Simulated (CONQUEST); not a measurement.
# CuBiSeO (P1) in CONQUEST: convergence with k mesh

Aim: find how far k mesh must go before the results for CuBiSeO settle, at PBE. This setting moves, with any that are tied to it; all else stays.

All numbers are computed with CONQUEST 1.3; they aren't measurements. Logs are shortened: lines on timing, memory, paths and dates and some standing lists are left out, and cuts for length are marked.

### Step 1. The cell of the first run

The typed cell holds 8 atoms: a = 3.950 Å, b = 3.950 Å, c = 9.068 Å, α = 90.00°, β = 90.00°, γ = 90.00°.

The cell comes from a database or a generator and needn't be the stable form of this composition.

The cell isn't the ideal one: atoms moved at random.

### Step 2. With k mesh 1 × 1 × 1

Contents of Conquest_input:

```
IO.Title CuBiSeO
IO.Coordinates coords.dat
IO.FractionalAtomicCoords T
IO.Iprint 2
IO.Iprint_init 1
General.NumberOfSpecies 4
General.PseudopotentialType hamann
AtomMove.TypeOfRun static
AtomMove.FullStress T
Grid.GridCutoff 150
DM.SolutionMethod diagon
Diag.MPMesh T
Diag.GammaCentred T
Diag.MPMeshX 1
Diag.MPMeshY 1
Diag.MPMeshZ 1
Diag.kT 0.00183747
minE.SCTolerance 1e-6
SC.MaxIters 100
IO.AtomChargeOutput T
%block ChemicalSpeciesLabel
1 208.980 Bi
2 78.960 Se
3 63.550 Cu
4 16.000 O
%endblock
```

Contents of coords.dat:

```
    7.4638758409     0.0000000000     0.0000000000
    0.0000000000     7.4638758409     0.0000000000
    0.0000000000     0.0000000000    17.1351010837
8
  0.9776470000   0.5097390000   0.8599780000 1 T T T
  0.4971490000   0.0082300000   0.1410350000 1 T T T
  0.4978930000   0.9972530000   0.6757520000 2 T T T
  0.0190570000   0.5174700000   0.3259680000 2 T T T
  0.4852930000   0.5099750000   0.5003870000 3 T T T
  0.9932950000   0.9976550000   0.4986640000 3 T T T
  0.9654570000   0.9863840000   0.0028490000 4 T T T
  0.5036580000   0.4721290000   0.0068290000 4 T T T
```

Potentials or basis: PseudoDojo NC PBE, DZP, grid cutoff 150 Ha.

Run with:

```sh
$ OMP_NUM_THREADS=1 Conquest
```

The log of the run:

```text
Simulation cell dimensions:     7.4639 a0 x     7.4639 a0 x    17.1351 a0

      Atomic coordinates (a0)
         Atom         X         Y         Z  Species
            1    7.2970    3.8046   14.7358        1
            2    3.7107    0.0614    2.4166        1
            3    3.7162    7.4434   11.5791        2
            4    0.1422    3.8623    5.5855        2
            5    3.6222    3.8064    8.5742        3
            6    7.4138    7.4464    8.5447        3
            7    7.2061    7.3622    0.0488        4
            8    3.7592    3.5239    0.1170        4

         Monkhorst-Pack mesh:   1 x   1 x   1 gamma-centred
        This calculation includes non-local pseudopotentials,
         with a maximum core radius of      7.45031468

    Job title: CuBiSeO
    Job to be run: static calculation

[... 5 lines left out ...]
      Using Fermi-Dirac smearing

    Integration grid size:     48 x   48 x   96

    Integration grid spacing:  0.155 a0 x 0.155 a0 x 0.178 a0

    Number of species:  4
    --------------------------------------------------------
    |   #  mass (au)  Charge (e)  SF Rad (a0)  NSF  Label  |
    --------------------------------------------------------
    |   1    208.980      15.000        7.675   18  Bi     |
    |   2     78.960      16.000        6.604   18  Se     |
    |   3     63.550      19.000        7.318   19  Cu     |
    |   4     16.000       6.000        5.176   13  O      |
    --------------------------------------------------------
          SCF tolerance:                 0.00000100
          SCF iterations:               100

    The functional used will be GGA PBE96
[... 97 lines left out ...]
          DFT Total Energy                 :      -818.338469255839186 Ha
          Total number of electrons        :       112.000047108848904
    PulayMixSC: Pulay iteration    13 residual:              0.55038E-03
          Harris-Foulkes Energy            :      -818.425882765020106 Ha
          GroundState Energy (E-(1/2)TS)   :      -818.425885158260485 Ha
          Free Energy (E-TS)               :      -818.425887551500864 Ha
          DFT Total Energy                 :      -818.416437925151286 Ha
          Total number of electrons        :       112.000047218211435
    PulayMixSC: Pulay iteration    14 residual:              0.18162E-03
[... 32 lines left out ...]
          DFT Total Energy                 :      -818.424387134461767 Ha
          Total number of electrons        :       112.000046335029552
    PulayMixSC: Pulay iteration    20 residual:              0.17052E-05
          Harris-Foulkes Energy            :      -818.424387741978080 Ha
          GroundState Energy (E-(1/2)TS)   :      -818.424389804662951 Ha
          Free Energy (E-TS)               :      -818.424391867347708 Ha
          DFT Total Energy                 :      -818.424387106936479 Ha
          Total number of electrons        :       112.000046006563764
    PulayMixSC: Pulay iteration    21 residual:              0.12460E-05
          Harris-Foulkes Energy            :      -818.424388061353739 Ha
          GroundState Energy (E-(1/2)TS)   :      -818.424390116224572 Ha
          Free Energy (E-TS)               :      -818.424392171095406 Ha
          DFT Total Energy                 :      -818.424388023331858 Ha
          Total number of electrons        :       112.000045935138786
    PulayMixSC: Pulay iteration    22 residual:              0.35467E-06
    PulayMixSC: Reached SCF tolerance of  0.35467E-06 after     22 iterations
      | Number of electrons      =       112.000046
      |* band energy as 2Tr[K.H] =      -127.335858586679905 Ha
      |  screened ion-ion energy =      -662.598391357569312 Ha
      |  Ha correction           =         1.581856199804044 Ha
      |  XC correction           =       -30.072012365542928 Ha
      | GS Energy as E-(1/2)TS   =      -818.424390116224572 Ha
      | Free Energy as E-TS      =      -818.424392171095406 Ha
      |* Harris-Foulkes energy   =      -818.424388061353739 Ha
      |* DFT total energy        =      -818.424388023331858 Ha
      |  estimated accuracy      =        -0.000000038021881 Ha

    force: Forces on atoms (Ha/a0)
    force:  Atom   X              Y              Z
    force:     1  -0.0068249959  -0.0071880627   0.0101768296
    force:     2  -0.0018203931  -0.0056209354  -0.0069640932
    force:     3   0.0050089076  -0.0022497885   0.0656730497
    force:     4  -0.0112100061  -0.0165136789  -0.0644190311
    force:     5   0.0022813609   0.0004664023   0.0013064940
    force:     6  -0.0059062733   0.0050070594  -0.0006355492
    force:     7   0.0150702684   0.0046797492  -0.0040535021
    force:     8   0.0015279333   0.0204805095  -0.0009725963

    force: Maximum force :        0.06567305(Ha/a0) on atom         3 in z direction
    force: Force Residual:        0.03523522 Ha/a0
    force: Total stress:        -25.56566751     0.45941453     0.40956094 GPa
                             0.45941453   -26.34703547     0.33138814
                             0.40956094     0.33138814     0.87181203
    force: Average pressure:     17.01363031 GPa

    force: Finished force
    get_E_and_F: Change in energy during last step of electronic optimisation: -0.31938E-06

    BIBLIOGRAPHY: Please consider citing the following references in the conquest.bib file

    CONQUEST:         Bowler2002pt, Miyazaki2004, Nakata2020
    Basis:            Bowler2019
    DM:               Bowler:2006xr
    Pseudopotentials: Hamann2013, Bowler2019
    XC functional:    Perdew1996
```

Wall time 2.3 min (1 thread of AMD EPYC 7B13 (Zen 3), shared host); peak memory 1.7 GiB.

Results:

```
Free energy            : -22270.4622 eV
Pressure               : 17.0 GPa
Largest force          : 3.468 eV/Å
Band gap on the k mesh : 0.99 eV, direct
Mulliken charges       : Bi +1.31, +1.39; Se -0.43; Cu +0.06; O -0.98 e
```

### Step 3. With k mesh 2 × 2 × 1

Changes to Conquest_input since step 2:

```diff
@@ -13,4 +13,4 @@
 Diag.GammaCentred T
-Diag.MPMeshX 1
-Diag.MPMeshY 1
+Diag.MPMeshX 2
+Diag.MPMeshY 2
 Diag.MPMeshZ 1
```

coords.dat is that of step 2.

Potentials or basis: PseudoDojo NC PBE, DZP, grid cutoff 150 Ha.

Run with:

```sh
$ OMP_NUM_THREADS=1 Conquest
```

It took 2.2 min on 1 thread of AMD EPYC 7B13 (Zen 3), shared host; peak memory 1.7 GiB.

Results:

```
Free energy            : -22279.8827 eV
Pressure               : 5.0 GPa
Band gap on the k mesh : 0.54 eV, indirect (least direct gap 0.73 eV)
Mulliken charges       : Bi +1.27, +1.34; Se -0.41, -0.40; Cu +0.01; O -0.90, -0.91 e
```

### Step 4. With k mesh 3 × 3 × 2

Changes to Conquest_input since step 3:

```diff
@@ -13,5 +13,5 @@
 Diag.GammaCentred T
-Diag.MPMeshX 2
-Diag.MPMeshY 2
-Diag.MPMeshZ 1
+Diag.MPMeshX 3
+Diag.MPMeshY 3
+Diag.MPMeshZ 2
 Diag.kT 0.00183747
```

coords.dat is that of step 3.

Run with:

```sh
$ OMP_NUM_THREADS=1 Conquest
```

Run time: 2.3 min. Hardware: 1 thread of AMD EPYC 7B13 (Zen 3), shared host; peak memory 1.7 GiB.

What came out:

| Item | Value |
| --- | --- |
| Free energy | -22280.5772 eV |
| Pressure | 4.2 GPa |
| Band gap on the k mesh | 0.37 eV, indirect (least direct gap 0.47 eV) |
| Mulliken charges | Bi +1.25, +1.33; Se -0.39; Cu +0.01; O -0.90, -0.91 e |

### Step 5. With k mesh 4 × 4 × 2

Changes to Conquest_input since step 4:

```diff
@@ -13,4 +13,4 @@
 Diag.GammaCentred T
-Diag.MPMeshX 3
-Diag.MPMeshY 3
+Diag.MPMeshX 4
+Diag.MPMeshY 4
 Diag.MPMeshZ 2
```

coords.dat is that of step 4.

Run with:

```sh
$ OMP_NUM_THREADS=1 Conquest
```

Run time: 2.8 min. Hardware: 1 thread of AMD EPYC 7B13 (Zen 3), shared host; peak memory 1.7 GiB.

The run converged. Its results:

* Free energy: -22280.7559 eV
* Pressure: 4.2 GPa
* Band gap on the k mesh: 0.40 eV, indirect (least direct gap 0.50 eV)
* Mulliken charges: Bi +1.24, +1.32; Se -0.39, -0.38; Cu +0.01; O -0.90 e

### Step 6. With k mesh 5 × 5 × 2

Changes to Conquest_input since step 5:

```diff
@@ -13,4 +13,4 @@
 Diag.GammaCentred T
-Diag.MPMeshX 4
-Diag.MPMeshY 4
+Diag.MPMeshX 5
+Diag.MPMeshY 5
 Diag.MPMeshZ 2
```

coords.dat is that of step 5.

Potentials or basis: PseudoDojo NC PBE, DZP, grid cutoff 150 Ha.

Run with:

```sh
$ OMP_NUM_THREADS=1 Conquest
```

Run time: 3.1 min. Hardware: 1 thread of AMD EPYC 7B13 (Zen 3), shared host; peak memory 1.7 GiB.

It converged, with:

| Property | Result |
| --- | --- |
| Free energy | -22280.7882 eV |
| Pressure | 4.2 GPa |
| Largest force | 1.396 eV/Å |
| Band gap on the k mesh | 0.42 eV, indirect (least direct gap 0.51 eV) |
| Mulliken charges | Bi +1.24, +1.32; Se -0.38; Cu +0.01; O -0.90 e |

### Step 7. With k mesh 6 × 6 × 3

Changes to Conquest_input since step 6:

```diff
@@ -13,5 +13,5 @@
 Diag.GammaCentred T
-Diag.MPMeshX 5
-Diag.MPMeshY 5
-Diag.MPMeshZ 2
+Diag.MPMeshX 6
+Diag.MPMeshY 6
+Diag.MPMeshZ 3
 Diag.kT 0.00183747
```

coords.dat is that of step 6.

Run with:

```sh
$ OMP_NUM_THREADS=1 Conquest
```

Wall time 4.4 min (1 thread of AMD EPYC 7B13 (Zen 3), shared host); peak memory 1.7 GiB.

Results (log left out):

* Free energy: -22280.8088 eV
* Pressure: 4.1 GPa
* Largest force: 1.403 eV/Å
* Band gap on the k mesh: 0.42 eV, indirect (least direct gap 0.62 eV)
* Mulliken charges: Bi +1.24, +1.31; Se -0.38; Cu +0.01; O -0.90 e

### Step 8. With k mesh 7 × 7 × 3

Changes to Conquest_input since step 7:

```diff
@@ -13,4 +13,4 @@
 Diag.GammaCentred T
-Diag.MPMeshX 6
-Diag.MPMeshY 6
+Diag.MPMeshX 7
+Diag.MPMeshY 7
 Diag.MPMeshZ 3
```

coords.dat is that of step 7.

Run with:

```sh
$ OMP_NUM_THREADS=1 Conquest
```

Wall time 4.5 min (1 thread of AMD EPYC 7B13 (Zen 3), shared host); peak memory 1.7 GiB.

The run converged. Its results:

```
Free energy            : -22280.8139 eV
Pressure               : 4.1 GPa
Largest force          : 1.405 eV/Å
Band gap on the k mesh : 0.46 eV, indirect (least direct gap 0.62 eV)
Mulliken charges       : Bi +1.24, +1.31; Se -0.38; Cu +0.01; O -0.90 e
```

### Step 9. With k mesh 8 × 8 × 4

Changes to Conquest_input since step 8:

```diff
@@ -13,5 +13,5 @@
 Diag.GammaCentred T
-Diag.MPMeshX 7
-Diag.MPMeshY 7
-Diag.MPMeshZ 3
+Diag.MPMeshX 8
+Diag.MPMeshY 8
+Diag.MPMeshZ 4
 Diag.kT 0.00183747
```

coords.dat is that of step 8.

Potentials or basis: PseudoDojo NC PBE, DZP, grid cutoff 150 Ha.

Run with:

```sh
$ OMP_NUM_THREADS=1 Conquest
```

Run time: 7 min. Hardware: 1 thread of AMD EPYC 7B13 (Zen 3), shared host; peak memory 1.7 GiB.

It converged, with:

```
Free energy            : -22280.8154 eV
Pressure               : 4.2 GPa
Largest force          : 1.405 eV/Å
Band gap on the k mesh : 0.43 eV, indirect (least direct gap 0.53 eV)
Mulliken charges       : Bi +1.24, +1.31; Se -0.38; Cu +0.01; O -0.90 e
```

### Step 10. With k mesh 10 × 10 × 5

Changes to Conquest_input since step 9:

```diff
@@ -13,5 +13,5 @@
 Diag.GammaCentred T
-Diag.MPMeshX 8
-Diag.MPMeshY 8
-Diag.MPMeshZ 4
+Diag.MPMeshX 10
+Diag.MPMeshY 10
+Diag.MPMeshZ 5
 Diag.kT 0.00183747
```

coords.dat is that of step 9.

Run with:

```sh
$ OMP_NUM_THREADS=1 Conquest
```

It took 13 min on 1 thread of AMD EPYC 7B13 (Zen 3), shared host; peak memory 1.7 GiB.

The run converged. Its results:

```
Free energy            : -22280.8167 eV
Pressure               : 4.2 GPa
Largest force          : 1.405 eV/Å
Band gap on the k mesh : 0.44 eV, indirect (least direct gap 0.58 eV)
Mulliken charges       : Bi +1.24, +1.31; Se -0.38; Cu +0.01; O -0.90 e
```

### Step 11. The series at a glance

```tsv
k mesh	energy less the tightest run, at zero smearing (meV/atom)	pressure (GPa)	gap on the mesh (eV)	SCF cycles	CPU time (s)	peak memory (GiB)
1 × 1 × 1	1294.29	17.01	0.988	23	140	1.7
2 × 2 × 1	116.86	5.03	0.536	19	130	1.7
3 × 3 × 2	30.13	4.25	0.370	15	140	1.7
4 × 4 × 2	7.66	4.16	0.404	14	170	1.7
5 × 5 × 2	3.61	4.16	0.423	14	180	1.7
6 × 6 × 3	1.00	4.14	0.421	16	260	1.7
7 × 7 × 3	0.36	4.15	0.459	16	270	1.7
8 × 8 × 4	0.17	4.15	0.431	15	420	1.7
10 × 10 × 5	0.00	4.15	0.442	15	750	1.7
```

Against the tightest run, the energy stays within 1 meV/atom from 7 × 7 × 3 on; the pressure stays within 0.1 GPa from 3 × 3 × 2 on. Not settled before the last step: the gap on the mesh (to 0.01 eV). Meshes of other sizes hit other points, so gaps and Fermi surfaces needn't settle smoothly. The tightest run that finished is the yardstick and may itself not be fully converged.

Caveats: spin-orbit coupling is left out, which as a rule narrows the gap of such compounds by several tenths of an eV; an odd mesh through Γ misses points on the zone boundary, where band edges often lie; the basis of atomic orbitals isn't converged, which shifts pressures, moduli and gaps.
